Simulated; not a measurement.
Input and command of a calculation (plane waves; scalar-relativistic PAW potentials unless the input names others):

```yaml
crystal:
  lattice:
    - [0.0, 3.2605022052, 3.2605022052]
    - [3.2605022052, 0.0, 3.2605022052]
    - [3.2605022052, 3.2605022052, 0.0]
  atoms:
    - { symbol: Ta, position: [0.75, 0.75, 0.75] }
    - { symbol: Ta, position: [0.5, 0.5, 0.5] }
    - { symbol: Be, position: [0.125, 0.625, 0.125] }
    - { symbol: Be, position: [0.125, 0.125, 0.625] }
    - { symbol: Be, position: [0.625, 0.125, 0.125] }
    - { symbol: Be, position: [0.125, 0.125, 0.125] }
basis:
  ecutwfc: 420
  xc_grid: 1
kpoints:
  mp_grid: { grid: [10, 10, 10] }
hamiltonian:
  xc: pbe
scf:
  occupations: { method: gaussian, width: 0.025 }
output:
  forces: true
  eigenvalues: true
  stress: true
```

```bash
dft run input.yaml --threads 2 --pin off --max-ram 5120MiB --backend cpu --events-out ev --progress --plain --runs-dir out
```

Abridged log:
```
Basis set: ecut = 420 eV, 1363 PW (Γ)
Bands: 23, of which v1, the nominal top of the filled ones, is band 17 counted from 1 (16 counted from 0)
Symmetry: 48 space group operations
k-points: 47 of 1000
SCF iter   1: F=—  HF=-20236.692201 eV  |F-HF|=—  |Δ(HF+E_count)|=         —  Δρ=4.87e-3  dr2=1.26e-2  ethr=1.77e-3  ⟨swp⟩=6.2  Hψ=5381  notcnv=0
SCF iter   2: F=—  HF=-20236.690227 eV  |F-HF|=—  |Δ(HF+E_count)|=   1.97e-3  Δρ=3.04e-3  dr2=5.06e-3  ethr=3.71e-5  ⟨swp⟩=1.6  Hψ=1496  notcnv=0  defer=36
SCF iter   3: F=—  HF=-20236.689331 eV  |F-HF|=—  |Δ(HF+E_count)|=   8.96e-4  Δρ=4.16e-4  dr2=2.89e-4  ethr=1.49e-5  ⟨swp⟩=2.2  Hψ=1316  notcnv=0  defer=36
SCF iter   4: F=—  HF=-20236.689283 eV  |F-HF|=—  |Δ(HF+E_count)|=   4.84e-5  Δρ=1.68e-4  dr2=3.67e-5  ethr=8.51e-7  ⟨swp⟩=1.4  Hψ=1161  notcnv=0  defer=36
SCF iter   5: F=—  HF=-20236.689277 eV  |F-HF|=—  |Δ(HF+E_count)|=   6.21e-6  Δρ=2.86e-5  dr2=1.39e-6  ethr=1.08e-7  ⟨swp⟩=2.0  Hψ=1387  notcnv=0  defer=36
SCF iter   6: F=-20236.689276 eV  HF=-20236.689277 eV  |F-HF|=3.47e-8  |Δ(HF+E_count)|=   2.37e-7  Δρ=5.40e-6  dr2=4.46e-8  ethr=2.94e-10  ⟨swp⟩=6.9  Hψ=4673  notcnv=0
SCF 1 converged in 6 iterations: F = -20236.689276 eV  dr2 = 4.46e-8
SCF converged after 6 iterations
Free energy (F): -20236.689276 eV
Harris-Foulkes:  -20236.689277 eV  (|F-HF|=3.47e-8)
Internal energy: -20236.687531 eV  (E = F + TS)
E sigma→0 (E₀):  -20236.688404 eV
Entropy (-TS):   -0.001746 eV (-0.291 meV/atom)
Fermi energy:    12.693568 eV
--- Forces (eV/Å), atoms counted from 1 ---
  atom   1  Ta     0.00000000     0.00000000     0.00000000
  atom   2  Ta     0.00000000     0.00000000     0.00000000
  atom   3  Be     0.00000000     0.00000000     0.00000000
  atom   4  Be     0.00000000     0.00000000     0.00000000
  atom   5  Be     0.00000000     0.00000000     0.00000000
  atom   6  Be     0.00000000     0.00000000     0.00000000
--- Stress (GPa, compression-positive) ---
       -0.038496       0.000000       0.000000
        0.000000      -0.038496       0.000000
        0.000000       0.000000      -0.038496
  P = ⅓ Tr σ = -0.0385 GPa (-0.385 kbar)
```

Apart from outputs, empty bands and the relaxation, which only the reference makes, the input differs from a reference run on usual settings in basis.xc_grid: not typed → 1; scf.occupations.width: 0.1 → 0.025. The reference, at the same geometry, ended its own course with pressure 0.00 GPa, largest force 0.000 eV/Å, no gap on the mesh. This run converged in 6 SCF iterations with an energy at zero smearing 0.21 meV/atom above the reference's, pressure -0.04 GPa, largest force 0.000 eV/Å, no gap on the mesh.

Time: 1.8 s on 2 threads of Arm Neoverse V2 (shared host), peak memory 0.35 GiB.